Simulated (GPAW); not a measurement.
# K2Se (Fm-3m) in GPAW: reference runs

Aim: a first look at K2Se with PBE, on the cell as given and on a disturbed one.

Program: GPAW 26.7.0. These are calculated values, not measurements. Logs are shortened: lines on timing, memory, paths and dates and some standing lists are left out, and cuts for length are marked. The log counts tension as positive stress, the text compression.

## 1. The structure

Symmetry: Fm-3m, No. 225, cubic system. Conventional cell: a = 7.676 Å, b = 7.676 Å, c = 7.676 Å, α = 90.00°, β = 90.00°, γ = 90.00°. Around Se (site symmetry m-3m) lie 8 K at 3.32 Å. Around K (site symmetry -43m) lie 4 Se at 3.32 Å.

## 2. Single point, PBE

run.py

```python
from ase import Atoms
from ase.dft.bandgap import bandgap
from ase.io import write
from ase.units import Bohr, GPa
from gpaw import GPAW, PW
from gpaw.elf import elf_from_dft_calculation

atoms = Atoms(['Se', 'K', 'K'],
              cell=[[0.0, 3.838, 3.838],
                    [3.838, 0.0, 3.838],
                    [3.838, 3.838, 0.0]],
              scaled_positions=[[0.0, 0.0, 0.0],
                                [0.75, 0.75, 0.75],
                                [0.25, 0.25, 0.25]],
              pbc=True)

calc = GPAW(mode=PW(600),
            xc='PBE',
            kpts={'size': (6, 6, 6), 'gamma': True},
            occupations={'name': 'fermi-dirac', 'width': 0.05},
            nbands=22,
            convergence={'density': 1e-05, 'energy': 1e-05},
            maxiter=150,
            txt='gpaw.txt')
atoms.calc = calc
energy = atoms.get_potential_energy()
forces = atoms.get_forces()
stress = atoms.get_stress()
calc.write('gs.gpw')
write('result.traj', atoms)
print(f'Energy: {energy:.6f} eV')
print('Forces (eV/A):')
print(forces.round(4))
print('Stress (GPa):', (stress / GPa).round(3))
print('Fermi level:', round(calc.get_fermi_level(), 4), 'eV')
print(f'Gap: {bandgap(calc)[0]:.4f} eV, direct: {bandgap(calc, direct=True)[0]:.4f} eV')

# fields on the real-space grid
write('density.cube', atoms, data=calc.get_pseudo_density() * Bohr**3)
write('potential.cube', atoms, data=calc.get_electrostatic_potential())
write('elf.cube', atoms, data=elf_from_dft_calculation(calc).data)
```

Potentials or basis: GPAW PAW data sets (gpaw-data 1.2.1), pw.

Started as:

```console
$ OMP_NUM_THREADS=1 python run.py
```

gpaw.txt:

```text
__  _  _
 | _ |_)|_||  |
 |__||  | ||/\| - 26.7.0

Input parameters:
  mode=PW(ecut=600.0),
  convergence={'density': 1e-05, 'energy': 1e-05},
  kpts=MonkhorstPack(size=(6, 6, 6), gamma=True),
  maxiter=150,
  nbands=22,
  occupations=Occupations(name='fermi-dirac', width=0.05),
  xc=XC(name='PBE')

Diagonalizing LCAO Hamiltonian
Converting LCAO to pw mode

                         K

             K

       Se

Atoms  # Å, Bohr magnetons
|   | symbol |        x |        y |        z |    initial magnetic moments |
|---|--------|----------|----------|----------|-----------------------------|
| 0 |     Se | 0.000000 | 0.000000 | 0.000000 | ( 0.0000,  0.0000,  0.0000) |
| 1 |      K | 5.757000 | 5.757000 | 5.757000 | ( 0.0000,  0.0000,  0.0000) |
| 2 |      K | 1.919000 | 1.919000 | 1.919000 | ( 0.0000,  0.0000,  0.0000) |

Unit cell  # Å
| periodic |        x |        y |        z |  lengths |    angles |
|----------|----------|----------|----------|----------|-----------|
|      yes | 0.000000 | 3.838000 | 3.838000 | 5.427752 | 60.000000 |
|      yes | 3.838000 | 0.000000 | 3.838000 | 5.427752 | 60.000000 |
|      yes | 3.838000 | 3.838000 | 0.000000 | 5.427752 | 60.000000 |

Number of symmetries: 48
Symmetry operations  # r_c * U_cc + t_c -> r_c
|    | kind |            matrix            |
|----|------|------------------------------|
|  0 |  σ   |  1, 0, 0,  1, 0,-1,  1,-1, 0 |
|  1 |  C2  |  1, 0, 0,  1,-1, 0,  1, 0,-1 |
|  2 |  E   |  1, 0, 0,  0, 1, 0,  0, 0, 1 |
|  3 |  σ   |  1, 0, 0,  0, 0, 1,  0, 1, 0 |
|  4 |  C4  |  1, 0,-1,  1, 0, 0,  1,-1, 0 |
|  5 |  S6  |  1, 0,-1,  1,-1, 0,  1, 0, 0 |
|  6 |  σ   |  1, 0,-1,  0, 1,-1,  0, 0,-1 |
|  7 |  C3  |  1, 0,-1,  0, 0,-1,  0, 1,-1 |
|  8 |  S6  |  1,-1, 0,  1, 0, 0,  1, 0,-1 |
|  9 |  C4  |  1,-1, 0,  1, 0,-1,  1, 0, 0 |
| 10 |  C3  |  1,-1, 0,  0,-1, 1,  0,-1, 0 |
| 11 |  σ   |  1,-1, 0,  0,-1, 0,  0,-1, 1 |
| 12 |  σ   |  0, 1, 0,  1, 0, 0,  0, 0, 1 |
| 13 |  C4  |  0, 1, 0,  0, 1,-1, -1, 1, 0 |
| 14 |  C3  |  0, 1, 0,  0, 0, 1,  1, 0, 0 |
| 15 |  S6  |  0, 1, 0, -1, 1, 0,  0, 1,-1 |
| 16 |  C2  |  0, 1,-1,  1, 0,-1,  0, 0,-1 |
| 17 |  σ   |  0, 1,-1,  0, 1, 0, -1, 1, 0 |
| 18 |  S4  |  0, 1,-1,  0, 0,-1,  1, 0,-1 |
| 19 |  C4  |  0, 1,-1, -1, 1, 0,  0, 1, 0 |
| 20 |  C3  |  0, 0, 1,  1, 0, 0,  0, 1, 0 |
| 21 |  σ   |  0, 0, 1,  0, 1, 0,  1, 0, 0 |
| 22 |  S6  |  0, 0, 1,  0,-1, 1, -1, 0, 1 |
| 23 |  C4  |  0, 0, 1, -1, 0, 1,  0,-1, 1 |
| 24 |  S4  |  0, 0,-1,  1, 0,-1,  0, 1,-1 |
| 25 |  C3  |  0, 0,-1,  0, 1,-1,  1, 0,-1 |
| 26 |  C2  |  0, 0,-1,  0,-1, 0, -1, 0, 0 |
| 27 |  S6  |  0, 0,-1, -1, 0, 0,  0,-1, 0 |
| 28 |  S4  |  0,-1, 1,  1,-1, 0,  0,-1, 0 |
| 29 |  C4  |  0,-1, 1,  0, 0, 1, -1, 0, 1 |
| 30 |  C2  |  0,-1, 1,  0,-1, 0,  1,-1, 0 |
| 31 |  σ   |  0,-1, 1, -1, 0, 1,  0, 0, 1 |
| 32 |  C3  |  0,-1, 0,  1,-1, 0,  0,-1, 1 |
| 33 |  S6  |  0,-1, 0,  0, 0,-1, -1, 0, 0 |
| 34 |  S4  |  0,-1, 0,  0,-1, 1,  1,-1, 0 |
| 35 |  C2  |  0,-1, 0, -1, 0, 0,  0, 0,-1 |
| 36 |  C2  | -1, 1, 0,  0, 1, 0,  0, 1,-1 |
| 37 |  S6  | -1, 1, 0,  0, 1,-1,  0, 1, 0 |
| 38 |  S4  | -1, 1, 0, -1, 0, 1, -1, 0, 0 |
| 39 |  C3  | -1, 1, 0, -1, 0, 0, -1, 0, 1 |
| 40 |  S6  | -1, 0, 1,  0, 0, 1,  0,-1, 1 |
| 41 |  C2  | -1, 0, 1,  0,-1, 1,  0, 0, 1 |
| 42 |  C3  | -1, 0, 1, -1, 1, 0, -1, 0, 0 |
| 43 |  S4  | -1, 0, 1, -1, 0, 0, -1, 1, 0 |
| 44 |  C2  | -1, 0, 0,  0, 0,-1,  0,-1, 0 |
| 45 |  i   | -1, 0, 0,  0,-1, 0,  0, 0,-1 |
| 46 |  σ   | -1, 0, 0, -1, 1, 0, -1, 0, 1 |
| 47 |  C2  | -1, 0, 0, -1, 0, 1, -1, 1, 0 |

BZ-sampling:
  Number of BZ points: 216
  Number of IBZ points: 16

  Monkhorst-Pack size: [6, 6, 6]
  Monkhorst-Pack shift: [0.08333333333333333, 0.08333333333333333, 0.08333333333333333]

K-points  # in reciprocal-cell coordinates
|     |                                coordinates |     weight |
|-----|--------------------------------------------|------------|
|   0 | (  0.00000000,   0.00000000,   0.00000000) | 0.00462963 |
|   1 | (  0.16666667,   0.16666667,   0.00000000) | 0.02777778 |
|   2 | (  0.16666667,   0.16666667,   0.16666667) | 0.03703704 |
|   3 | (  0.33333333,   0.16666667,   0.16666667) | 0.05555556 |
|   4 | (  0.33333333,   0.33333333,  -0.33333333) | 0.05555556 |
|   5 | (  0.33333333,   0.33333333,   0.00000000) | 0.02777778 |
|   6 | (  0.33333333,   0.33333333,   0.16666667) | 0.11111111 |
|   7 | (  0.33333333,   0.33333333,   0.33333333) | 0.03703704 |
|   8 | (  0.50000000,   0.33333333,  -0.33333333) | 0.11111111 |
|   9 | (  0.50000000,   0.33333333,  -0.16666667) | 0.05555556 |
| ... |                                            |            |
|  15 | (  0.50000000,   0.50000000,   0.50000000) | 0.01851852 |

Plane wave coefficients: 3812
Cutoff: 600.0 eV

Spin-components: 1 (collinear spins)
Bands:           22
Projectors:      15
Spin-degeneracy: 2
Datatype:        complex128

Parallelization:
  kpt:    1
  domain: 1
  band:   1

Density:
  Valence electrons: 24.0
  Components: 1
  Grid points: [32 32 32]
  Charge: 0.0  # |e|

Potential:
  Grid points: [32 32 32]

species:
  Se:
    name:    Selenium
    Z:       34.0
    valence: 6
    core:    28
    charge:  0.0  # [|e|]
    compensation charges:
      type: gauss
      rc: 0.27  # [Å]
      lmax: 2
    cutoffs:
      filter: 1.77  # [Å]
      core: 2.67  # [Å]
    projectors
    | kind |    occ | energy [eV] | rcut [Å] |
    |------|--------|-------------|----------|
    |   4s |  2.000 |     -17.277 |    0.847 |
    |   4p |  4.000 |      -6.512 |    1.005 |
    |    s |        |       9.935 |    0.847 |
    |    p |        |      20.699 |    1.005 |
    |    d |        |       0.000 |    0.847 |

    Using partial waves for Se as LCAO basis

  K:
    name:    Potassium
    Z:       19.0
    valence: 9
    core:    10
    charge:  0.0  # [|e|]
    compensation charges:
      type: gauss
      rc: 0.35  # [Å]
      lmax: 2
    cutoffs:
      filter: 1.91  # [Å]
      core: 1.27  # [Å]
    projectors
    | kind |    occ | energy [eV] | rcut [Å] |
    |------|--------|-------------|----------|
    |   3s |  2.000 |     -35.338 |    1.122 |
    |   4s |  1.000 |      -2.319 |    1.122 |
    |   3p |  6.000 |     -18.813 |    1.106 |
    |    p |        |       8.398 |    1.106 |
    |    d |        |       0.000 |    0.937 |

    Using partial waves for K as LCAO basis

Reference energy: -98868.038567  # eV

eigensolver:
  PPCG
  Converge bands: occupied
  niter=2

density mixing:
  MSR1-Mixer
  Pratt-step length: 0.05
  Maximum mixing coefficient: 0.75
  Old densities: 10
  SVD Regularization: 0.005
  Good broyden scale: 1.0
  Trust region scale: 1.0
  Backstep threshold: 4.0
  History deletion threshold: 6.0
  Fourier metric: weight=20.0, sigma=0.015

occupation numbers:
  Fermi-Dirac:
    width: 0.0500  # eV

poisson solver:
  ecut: 4800.0  # eV

xc functional:
  name: PBE with 2 nearest neighbor stencil

convergence criteria:
- Maximum integral of absolute [dens]ity change: 1e-05 electrons / valence electron
- Maximum [total energy] change in last 3 cyles: 1e-05 eV / valence electron
- Maximum integral of absolute [eigenst]ate change: 4e-08 eV^2 / valence electron
maximum number of iterations: 150

SCF iterations
|iter     | |      energy | eigst |  dens |
|---------|-|-------------|-------|-------|
|iter:   1| |  -10.205018 | -0.09 |       |
|iter:   2| |  -10.004968 | -2.17 | -1.09 |
|iter:   3| |   -9.265693 | -1.50 | -1.13 |
|iter:   4| |   -9.257345 | -2.78 | -1.57 |
|iter:   5| |   -9.259886 | -3.60 | -1.90 |
|iter:   6| |   -9.260308 | -4.97 | -2.56 |
|iter:   7| |   -9.260356 | -6.21 | -3.27 |
|iter:   8| |   -9.260364c| -6.93 | -3.75 |
|iter:   9| |   -9.260364c| -7.55c| -4.64 |
|iter:  10| |   -9.260364c| -7.73c| -4.99 |
|iter:  11| |   -9.260364c| -8.56c| -6.13c|

Converged in 11 steps
Energy contributions relative to reference atoms: (reference = -98868.038567)

Energy contributions:
  Kinetic:           3.047760
  Coulomb:          -0.530323
  Zero:             -1.334496
  External:          0.000000
  Xc:              -10.443305
  Entropy:          -0.000000
  Spinorbit:         0.000000
  ----------------------------
  Free energy:      -9.260364
  Extrapolated:     -9.260364

dipole moment: (-28.234420, -28.234420, -28.234420)  # |e|*Ang

Fermi level: 2.420
Eigenvalues  # (at kpt = [0.000, 0.000, 0.000])
| band index |      eig [eV] | occ [0-2] |
|------------|---------------|-----------|
|          0 |       -28.050 |     2.000 |
|        ... |               |           |
|          4 |       -11.659 |     2.000 |
|          5 |       -11.482 |     2.000 |
|          6 |       -11.482 |     2.000 |
|          7 |       -11.482 |     2.000 |
|          8 |        -8.745 |     2.000 |
|          9 |         1.132 |     2.000 |
[... 8 lines left out ...]
|         18 |         8.991 |     0.000 |
|         19 |         8.991 |     0.000 |
|        ... |               |           |
|         21 |        10.833 |     0.000 |

Gap: 2.159 eV
Transition (v -> c):
  (s=0, k=12, n=11, [0.50, 0.50, 0.00]) -> (s=0, k=0, n=12, [0.00, 0.00, 0.00])
Direct/indirect transitions are different
Direct gap: 2.289 eV
Transition at: (s=0, k=0, n=11, [0.00, 0.00, 0.00])

Forces  # eV/Ang
|        x |        y |        z |
|----------|----------|----------|
|  0.00000 |  0.00000 |  0.00000 |  # Se   0
| -0.00000 | -0.00000 | -0.00000 |  # K    1
| -0.00000 |  0.00000 |  0.00000 |  # K    2

Stress tensor  # eV/Ang^3
|         x |         y |         z |
|-----------|-----------|-----------|
| -0.002772 |  0.000000 |  0.000000 |
|  0.000000 | -0.002772 |  0.000000 |
|  0.000000 |  0.000000 | -0.002772 |

# Writing to gs.gpw (mode='')
```

Wall time 24 s (1 thread of Arm Neoverse V1, shared host); peak memory 0.2 GiB.

Results:

```
Free energy            : -9.2604 eV
Pressure               : 0.4 GPa
Band gap on the k mesh : 2.16 eV, indirect (least direct gap 2.29 eV)
```

Levels at points of the mesh, in eV from the valence-band top:
```
           k point  band 8  band 9  band 10  band 11  band 12  band 13  band 14  band 15  band 16  band 17
(0.00, 0.00, 0.00)  -12.74  -10.01    -0.13    -0.13    -0.13     2.16     5.32     5.32     7.32     7.32
(0.50, 0.50, 0.00)  -12.69   -9.81    -0.75     0.00     0.00     3.37     4.96     6.39     6.54     7.20
(0.50, 0.50, 0.50)  -12.83   -9.85    -0.66    -0.03    -0.03     4.52     4.70     5.53     5.53     7.29
```

A k mesh can miss the band edges. A hybrid or GW would open this gap; PBE tends to underestimate it.

## 3. Single point, PBE (atoms moved at random, drawn with an rms of 0.05 Å)

Changes to run.py since step 2:

```diff
@@ -3,5 +3,4 @@
 from ase.io import write
-from ase.units import Bohr, GPa
+from ase.units import GPa
 from gpaw import GPAW, PW
-from gpaw.elf import elf_from_dft_calculation
 
@@ -11,5 +10,5 @@
                     [3.838, 3.838, 0.0]],
-              scaled_positions=[[0.0, 0.0, 0.0],
-                                [0.75, 0.75, 0.75],
-                                [0.25, 0.25, 0.25]],
+              scaled_positions=[[0.000205, -0.006134, 0.007345],
+                                [0.751419, 0.749383, 0.755245],
+                                [0.247672, 0.261146, 0.242778]],
               pbc=True)
@@ -36,6 +35 @@
 print(f'Gap: {bandgap(calc)[0]:.4f} eV, direct: {bandgap(calc, direct=True)[0]:.4f} eV')
-
-# fields on the real-space grid
-write('density.cube', atoms, data=calc.get_pseudo_density() * Bohr**3)
-write('potential.cube', atoms, data=calc.get_electrostatic_potential())
-write('elf.cube', atoms, data=elf_from_dft_calculation(calc).data)
```

Potentials or basis: GPAW PAW data sets (gpaw-data 1.2.1), pw.

Started as:

```console
$ OMP_NUM_THREADS=1 python run.py
```

It took 2.3 min on 1 thread of Arm Neoverse V1, shared host; peak memory 0.4 GiB.

The run converged. Its results:

| Item | Value |
| --- | --- |
| Free energy | -9.2545 eV |
| Pressure | 0.5 GPa |
| Largest force | 0.131 eV/Å |
| Band gap on the k mesh | 2.15 eV, indirect (least direct gap 2.28 eV) |

Forces on the atoms (eV/Å):
```
Se   0.036 -0.074  0.089
K   -0.015 -0.029 -0.011
K   -0.021  0.104 -0.078
```

Stress tensor (GPa, compression positive):
```
 0.47 -0.07  0.13
-0.07  0.47 -0.01
 0.13 -0.01  0.46
```

Levels at points of the mesh, in eV from the valence-band top:
```tsv
k point	band 10	band 11	band 12	band 13	band 14	band 15
(0.00, 0.00, 0.00)	-0.15	-0.14	-0.13	2.15	5.31	5.32
(0.00, 0.00, 0.50)	-0.66	-0.05	-0.05	4.52	4.72	5.50
(0.00, 0.50, 0.00)	-0.67	-0.03	-0.03	4.49	4.67	5.50
(0.00, 0.50, 0.50)	-0.76	-0.01	-0.01	3.37	4.95	6.38
(0.50, 0.00, 0.00)	-0.67	-0.04	-0.04	4.51	4.70	5.49
(0.50, 0.00, 0.50)	-0.76	-0.02	0.00	3.37	4.95	6.38
(0.50, 0.50, 0.00)	-0.76	-0.01	0.00	3.37	4.95	6.38
(0.50, 0.50, 0.50)	-0.67	-0.04	-0.03	4.50	4.68	5.49
```

A k mesh can miss the band edges.
